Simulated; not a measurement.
Structure from Materials Project entry mp-2642 (possibly hypothetical), not relaxed further. The listed cell was then made from it by scaling, straining or moving an atom.

An input for CdAg: DFT, r2SCAN, PAW with the program's default frozen-core files, scalar-relativistic. The PAW files were made with PBE; their cores are remade for this functional.

Command: `dft run input.yaml --threads 1 --pin off --max-ram 2048MiB --backend cpu --events-out ev --progress --plain --runs-dir out` The run took 7.7 s on 1 thread of Arm Neoverse V1 (shared host).

```yaml
crystal:
  lattice:
    - [3.2848567248, 0.0, 0.0]
    - [0.0, 3.2848567248, 0.0]
    - [0.0, 0.0, 3.2848567248]
  atoms:
    - { symbol: Cd, position: [0.5, 0.5, 0.5] }
    - { symbol: Ag, position: [0.0, 0.0, 0.0] }
kpoints:
  mp_grid: { grid: [11, 11, 11] }
scf:
  occupations: { method: fermi_dirac, width: 0.05 }
hamiltonian:
  xc: r2scan
  pseudopotentials: { kind: paw }
output:
  forces: true
  stress: true
  eigenvalues: true
  efg: { contact_densities: true }
```

Set-up and iterations as logged by the program (the results part is left out, to be predicted):

```
Engine: dft
Pseudopotentials: kind: paw
Pseudopotential: Cd, paw, valence charge 20, recommended cutoff 500 eV (meta_gga)
Pseudopotential: Ag, paw, valence charge 19, recommended cutoff 500 eV (meta_gga)
Functional definition: r2SCAN
  parameter k0 = 0.174
  parameter k1 = 0.065
  parameter a1 = 4.9479
  exchange = r2scan_x(k0 = k0, k1 = k1, a1 = a1)
  correlation = r2scan_c
Crystal: 2 atoms, lattice volume = 35.445 Å³
Basis set: ecut = 500 eV, 895 PW (Γ), exchange–correlation on 96×96×96 points (64 copies of the dense FFT grid, shifted against one another)
Bands: 24, of which v1, the nominal top of the filled ones, is band 20 counted from 1 (19 counted from 0)
Symmetry: 48 space group operations
Space group: Pm-3m (ITA 221), of the structure as read, at distance tolerance 3.3e-5 Å
k-points: 56 of 1331
Non-local potential: Cd, projectors of the file, l = 0: 3, l = 1: 2, l = 2: 2, l = 3: 1
Non-local potential: Ag, projectors of the file, l = 0: 3, l = 1: 2, l = 2: 2, l = 3: 1
PAW form: soft (Blöchl's): semilocal exchange-correlation on the pseudo side does not see the compensation charge
PAW frozen core: Cd, regenerated for the run's functional (the file was generated under x = pbe(κ = 0.804, μ = 0.2195149727645171), c = pbe(β = 0.06672455060314922))
PAW frozen core: Ag, regenerated for the run's functional (the file was generated under x = pbe(κ = 0.804, μ = 0.2195149727645171), c = pbe(β = 0.06672455060314922))
PAW one-centre angular grid: Cd, 590 points (default); XC on 160 Gauss nodes
PAW one-centre angular grid: Ag, 590 points (default); XC on 160 Gauss nodes
Initial density: superposition of atomic densities (neutral atoms: chi_scale 0, normalization atom), corrected by the library's trained network
Initial wavefunctions: pseudopotential atomic-orbital guess
Functional: x = r2scan, c = r2scan; τ floored in thin density (d = 2e-4 eV/Å³)
SCF iter   1: F=—  HF=-15872.231903 eV  |F-HF|=—  |Δ(HF+E_count)|=         —  Δρ=9.34e-3  dr2=2.99e-2  dr2_τ=9.21e-3  ethr=1.77e-3  ⟨swp⟩=5.8  Hψ=5278  notcnv=0
SCF iter   2: F=—  HF=-15872.228316 eV  |F-HF|=—  |Δ(HF+E_count)|=   3.59e-3  Δρ=4.82e-3  dr2=6.21e-3  dr2_τ=6.73e-4  ethr=7.65e-5  ⟨swp⟩=2.0  Hψ=2069  notcnv=0  defer=19
SCF iter   3: F=—  HF=-15872.227633 eV  |F-HF|=—  |Δ(HF+E_count)|=   6.82e-4  Δρ=1.53e-3  dr2=7.06e-4  dr2_τ=4.32e-5  ethr=1.59e-5  ⟨swp⟩=2.1  Hψ=1955  notcnv=0  defer=19
SCF iter   4: F=—  HF=-15872.227666 eV  |F-HF|=—  |Δ(HF+E_count)|=   3.29e-5  Δρ=3.74e-4  dr2=2.50e-5  dr2_τ=4.11e-6  ethr=1.81e-6  ⟨swp⟩=2.0  Hψ=1627  notcnv=0  defer=19
SCF iter   5: F=—  HF=-15872.227703 eV  |F-HF|=—  |Δ(HF+E_count)|=   3.67e-5  Δρ=9.68e-5  dr2=2.39e-6  dr2_τ=1.38e-7  ethr=6.42e-8  ⟨swp⟩=2.0  Hψ=2357  notcnv=0  defer=19
SCF iter   6: F=—  HF=-15872.227707 eV  |F-HF|=—  |Δ(HF+E_count)|=   3.91e-6  Δρ=3.52e-5  dr2=3.53e-7  dr2_τ=1.88e-8  ethr=6.13e-9  ⟨swp⟩=2.0  Hψ=1967  notcnv=0  defer=19
SCF iter   7: F=-15872.227707 eV  HF=-15872.227707 eV  |F-HF|=8.73e-9  |Δ(HF+E_count)|=   3.20e-7  Δρ=8.82e-6  dr2=2.31e-8  dr2_τ=1.99e-9  ethr=2.56e-10  ⟨swp⟩=6.0  Hψ=5448  notcnv=0
```

Q: What pressure will this run report?

A: 5.36 GPa (positive in compression).
